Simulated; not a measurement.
NaLi₃V₄O₁₂: do the settings matter for the field gradients?

This input was run with an electronic-structure code:

```yaml
crystal:
  lattice:
    - [5.158602, -4.496282, 0.0]
    - [5.158602, 4.496282, 0.0]
    - [-2.031557, 0.0, 5.56331]
  atoms:
    - { symbol: Na, position: [0.287392, 0.712608, 0.0] }
    - { symbol: Li, position: [0.083398, 0.916602, 0.5] }
    - { symbol: Li, position: [0.913597, 0.086403, 0.0] }
    - { symbol: Li, position: [0.72746, 0.27254, 0.5] }
    - { symbol: V, position: [0.19319, 0.380347, 0.501128] }
    - { symbol: V, position: [0.619653, 0.80681, 0.498872] }
    - { symbol: V, position: [0.80339, 0.616985, 0.995655] }
    - { symbol: V, position: [0.383015, 0.19661, 0.004345] }
    - { symbol: O, position: [0.092034, 0.619502, 0.544571] }
    - { symbol: O, position: [0.380498, 0.907966, 0.455429] }
    - { symbol: O, position: [0.911988, 0.380232, 0.955703] }
    - { symbol: O, position: [0.619768, 0.088012, 0.044297] }
    - { symbol: O, position: [0.368325, 0.345493, 0.303762] }
    - { symbol: O, position: [0.654507, 0.631675, 0.696238] }
    - { symbol: O, position: [0.63797, 0.652661, 0.203243] }
    - { symbol: O, position: [0.347339, 0.36203, 0.796757] }
    - { symbol: O, position: [0.005289, 0.218886, 0.407344] }
    - { symbol: O, position: [0.781114, 0.994711, 0.592656] }
    - { symbol: O, position: [0.979375, 0.789303, 0.099116] }
    - { symbol: O, position: [0.210697, 0.020625, 0.900884] }
kpoints:
  mp_grid: { grid: [4, 4, 5] }
scf:
  occupations: { method: fermi_dirac, width: 0.02 }
hamiltonian:
  xc: pbe
  pseudopotentials: { kind: paw }
output:
  forces: true
  stress: true
  populations: true
  efg:
    quadrupole_moments_barn: { Na: 0.104, Li: -0.0401, V: -0.052, O: -0.02558 }
    contact_densities: true
```

```sh
dft run input.yaml --threads 1 --pin off --max-ram 2560MiB --backend cpu --events-out ev --progress --plain --runs-dir out
```

It converged. Of its output the block on the nuclei alone is shown, without the SCF iterations, energies, forces and stress (one atom of each set):

```
--- PAW observables at the nuclei: V_zz in 10²¹ V/m², potentials from the cell's mean, atoms counted from 1 ---
  atom   1  Na V_zz =    -1.067870   η = 0.1708   by run symmetry: allowed   C_q = -2.6854 MHz
            electrostatic potential = -977.561357 V   contact ρ = 5904.164839 e/Å³
  atom   2  Li V_zz =    +0.056201   η = 0.1006   by run symmetry: allowed   C_q = -0.0545 MHz
            electrostatic potential = -167.464887 V   contact ρ = 94.316319 e/Å³
  atom   3  Li V_zz =    +0.082240   η = 0.6134   by run symmetry: allowed   C_q = -0.0797 MHz
            electrostatic potential = -167.507746 V   contact ρ = 94.320173 e/Å³
  atom   4  Li V_zz =    +0.114938   η = 0.5630   by run symmetry: allowed   C_q = -0.1114 MHz
            electrostatic potential = -166.487922 V   contact ρ = 94.246813 e/Å³
  atom   5  V  V_zz =    +3.723330   η = 0.9377   by run symmetry: allowed   C_q = -4.6815 MHz
            electrostatic potential = -2684.272025 V   contact ρ = 66018.242319 e/Å³
  atom   7  V  V_zz =    -4.127110   η = 0.4525   by run symmetry: allowed   C_q = +5.1892 MHz
            electrostatic potential = -2684.359024 V   contact ρ = 66018.377498 e/Å³
  atom   9  O  V_zz =    -2.599821   η = 0.4210   by run symmetry: allowed   C_q = +1.6080 MHz
            electrostatic potential = -619.303930 V   contact ρ = 2160.232195 e/Å³
  atom  11  O  V_zz =    -2.602557   η = 0.4024   by run symmetry: allowed   C_q = +1.6097 MHz
            electrostatic potential = -619.384217 V   contact ρ = 2160.251298 e/Å³
  atom  13  O  V_zz =    +3.564843   η = 0.2395   by run symmetry: allowed   C_q = -2.2049 MHz
            electrostatic potential = -618.699651 V   contact ρ = 2157.910768 e/Å³
  atom  15  O  V_zz =    +3.983501   η = 0.1144   by run symmetry: allowed   C_q = -2.4639 MHz
            electrostatic potential = -618.712716 V   contact ρ = 2157.735852 e/Å³
  atom  17  O  V_zz =    -2.973879   η = 0.1487   by run symmetry: allowed   C_q = +1.8394 MHz
            electrostatic potential = -619.360558 V   contact ρ = 2159.359509 e/Å³
  atom  19  O  V_zz =    -3.364654   η = 0.2192   by run symmetry: allowed   C_q = +2.0811 MHz
            electrostatic potential = -619.423837 V   contact ρ = 2159.512543 e/Å³
```

Problem. Can these gradients be trusted, and how do they compare with a run on standard settings?

Solution. They agree with the standard run. Against the standard input the change is `kpoints.mp_grid.grid`: [3, 3, 4] → [4, 4, 5]. A site carries the number of its first atom; V_zz in 10²¹ V/m².

```csv
site,atom,V_zz standard,η standard,V_zz here,η here
Na,1,-1.07,0.17,-1.07,0.17
Li2,2,0.056,0.10,0.056,0.10
Li3,3,0.082,0.61,0.082,0.61
Li4,4,0.11,0.56,0.11,0.56
V5,5,3.72,0.94,3.72,0.94
V7,7,-4.13,0.45,-4.13,0.45
O9,9,-2.60,0.42,-2.60,0.42
O11,11,-2.60,0.40,-2.60,0.40
O13,13,3.57,0.24,3.56,0.24
O15,15,3.98,0.11,3.98,0.11
O17,17,-2.97,0.15,-2.97,0.15
O19,19,-3.36,0.22,-3.36,0.22
```

No V_zz moves by more than 0.01. SCF iterations: 10 and 10.

On the reference run: At this cell the principal stresses reach 5 GPa in size with PBE, which can matter for small gradients. The largest force is 1.1 eV/Å, so the atoms aren't at the calculated equilibrium and relaxing them would move these values. With these PAW files V_zz is typically within 2 to 3 % of all-electron values, but misses above 10 % occur on Li.

Timing: of two timed runs behind this (inputs of 20 atoms), the shorter took 65 s of wall time and the longer 1.9 min, on one thread of Arm Neoverse V1. The hosts were shared with other jobs. The program was a development build.
